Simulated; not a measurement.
**Charge transition levels of the Zn on the Ga site in AlGaN₂, term by term**

Method: DFT PBE, scalar-relativistic, plane waves, PAW. Settings: 420 eV cutoff, 2×2×2 k-mesh, shifted by half a step, Gaussian smearing of 0.01 eV, collinear spin in charge 0 alone.

Host crystal, relaxed:

```cif
data_structure
_symmetry_space_group_name_H-M 'P 1'
_symmetry_Int_Tables_number 1
_cell_length_a 3.1722
_cell_length_b 3.1722
_cell_length_c 5.1428
_cell_angle_alpha 90.000
_cell_angle_beta 90.000
_cell_angle_gamma 120.000
_cell_volume 44.82
loop_
_atom_site_label
_atom_site_type_symbol
_atom_site_fract_x
_atom_site_fract_y
_atom_site_fract_z
_atom_site_occupancy
Al1 Al 0.00000 0.00000 0.99930 1
Ga1 Ga 0.66667 0.33333 0.49727 1
N1 N 0.66667 0.33333 0.11166 1
N2 N 0.00000 0.00000 0.62817 1
```

The Zn on the Ga site was set at (0.667, 0.333, 0.497) of the host cell, in a supercell of 36 sites (403 Å³), relaxed at fixed cell in each charge q, from a start with the atoms near it displaced at random. The host's Kohn–Sham gap is 2.69 eV and its static dielectric constant 9.7 (mean). For each charge: the supercell's free energy over the neutral one with q electrons exchanged at the valence band top, F(q) − F(0) + qE_v; the image-charge term; and the term that aligns the potential far from the defect with the host's.

```
 q F(q) − F(0) + qE_v (eV) image charge (eV) alignment (eV)
+1                    0.184              0.286          -0.337
 0                    0.000              0.000           0.000
-1                    0.089              0.286           0.058
```

Problem. Add the terms and find the levels between neighbouring charges, ε(q/q′) = [A(q′) − A(q)]/(q − q′), with and without the two corrections.

Solution. A(q): 0.133 eV for +1, 0.000 eV for 0, 0.433 eV for -1.
```csv
level,corrected (eV over E_v),uncorrected (eV)
(+1/0),-0.13,-0.18
(0/-1),0.43,0.09
```

As a check, a point charge in a simple cubic cell of this volume has q²αe²/(2εL) = 0.285 q² eV (e² = 14.40 eV Å, α = 2.837, L = 7.39 Å); the shape of the real cell and the anisotropy of ε can change it somewhat. The term grows as q², so it pushes donor levels down and acceptor levels up. The program doubts the alignment for q = +1, -1, so levels beside it are uncertain by about that term.

Problem. Which of these charges is lowest with the Fermi level at the valence band top, at mid-gap and at the conduction band bottom?

Solution. The line A(q) + qE_F that lies lowest gives the charge: 0 at E_F = 0.00 eV, -1 at E_F = 1.34 eV, -1 at E_F = 2.69 eV. (+1/0) falls outside this Kohn–Sham gap, so the change of charge isn't reached within it; the real gap is usually wider and may hold a localised level, while a level that comes from a carrier in the host's bands only marks the band edge and moves with it. In charge +1, 0 the cell has partly filled levels, from a carrier spread over the host's bands, a defect level that the small cell broadens into a band, or a degenerate defect level, so the levels beside it are doubtful. In charge +1 the extra carrier may sit in the host's bands, sampled away from their edge; a term of -0.13 eV would put the level beside it at that edge (it also undoes corrections that don't apply to a spread carrier) and isn't included above. Charges beyond those computed could lie lower near the band edges.

Problem. The neutral defect forms at 2.45 eV with atoms taken from and returned to the elements. What are the formation energies at those three Fermi levels, and what share of sites would hold the defect at 1200 K with E_F at mid-gap, if the host still stood at that temperature?

Solution. E_f = E_f(0) + A(q) + qE_F = 2.45, 1.54, 0.20 eV. In the dilute limit the share is exp(−E_f/k_BT) = exp(−1.542/0.1034) = 3.3×10⁻⁷, leaving out degeneracy and vibrational entropy. Both elements stand at their elemental potentials, a limit that the host or competing compounds often put out of reach. The small cell and the narrow Kohn–Sham gap leave errors of tenths of an eV or more, which change the share by orders of magnitude.

Zn on the Ga site behaves as a single acceptor: the neutral state is lowest at the valence band top, and the negative one at mid-gap and above. Zn brings one valence electron fewer than Ga, leaving a hole in states that are probably mainly N 2p; one added electron fills it and restores the octet bonding around a divalent Zn with a full d shell. The calculation gives no sound evidence of a donor state.

The acceptor's depth is much less certain than its character. Most of the 0.43 eV comes from the image-charge term, and the uncorrected 0.09 eV would look shallow, so the value doesn't establish how readily Zn would supply free holes. The fall in formation energy from 2.45 to 0.20 eV as the Fermi level rises does suggest that Zn would compensate donors in n-type material. Elemental Ga is also the least favourable Ga limit for this substitution; Ga-poorer conditions would ease it at a fixed Zn potential.

Run times: 8 of the runs behind this took 1.9 to 67 s of wall time each (median 19 s), on 1 to 4 threads of Arm Neoverse V1 or Intel Xeon 6975P-C (Granite Rapids), where recorded. Among them: PBE single point, 8.2 s on 4 threads; PBE relaxation (3 runs), 27 to 67 s each on 4 threads. Launch command of the longest: `dft run input.yaml --threads 4 --pin off --max-ram 10240MiB --backend cpu --events-out ev --progress --plain --runs-dir out`. Each time covers all that its run computed. Some machines were shared, so the times are rough. The program was a development build.
